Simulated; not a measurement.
## KGdS2

```
CELL_PARAMETERS angstrom
2.03575 1.17534 7.30033
-2.03575 1.17534 7.30033
0.00000 -2.35068 7.30033
ATOMIC_POSITIONS crystal
K 0.00000 0.00000 0.00000
Gd 0.50000 0.50000 0.50000
S 0.23501 0.23501 0.23501
S 0.76499 0.76499 0.76499
```

Atom numbers follow the list: K1, Gd2, S3, S4.

The structure is an experimental refinement, used without relaxation.

Where the f shell is localised, expect the real compound to differ from this run without U.

The magnetic state is the one reached from the start moments; no search over orders was made, so it needn't be the ground state.

Spin–orbit coupling is left out, though it moves levels of the heavy atoms by tenths of an eV or more.

Levels of theory: DFT, PBE, all-electron LAPW, scalar-relativistic; DFT, PBE, PAW with the program's default frozen-core files, scalar-relativistic.

For LAPW: a Γ-centred 12×12×12 k mesh, Fermi–Dirac smearing of 0.03 eV, basis error target 1 meV/atom, spin-polarised from start moments Gd2 7 μB. PAW takes a cutoff of 420 eV at this cell. The runs share mesh, smearing and spin set-up. Values come from LAPW unless marked.

```
Löwdin charges (with 0.11 e of the cell spilling out of the atomic basis, so their sizes and signs hang on that basis) : K1 0.74, Gd2 0.65, S3 -0.64 e
Moment of the cell                                                                                                     : 7.00 μB
Band gap                                                                                                               : 1.77 eV
Pressure at this cell                                                                                                  : 1.04 GPa
Largest force                                                                                                          : 0.009 eV/Å on S3
Volume per atom                                                                                                        : 26.20 Å³
```

(1) Predict this quantity. Moments in the spheres.

(2) Predict this quantity. Stress xx, yy, zz (compression positive).

(3) Predict this quantity. Bader charges (from the PAW run).

Answers

(1) K1 0.00, Gd2 6.96, S3 -0.01 μB.

(2) 1.09, 1.09, 0.93 GPa.

(3) K1 +0.79, Gd2 +1.84, S3 -1.31 e.

Timing: of two timed runs behind this (inputs of 4 atoms), the shorter took 2.3 min of wall time and the longer 6.3 min, on one thread (processor not recorded). The program was a development build.
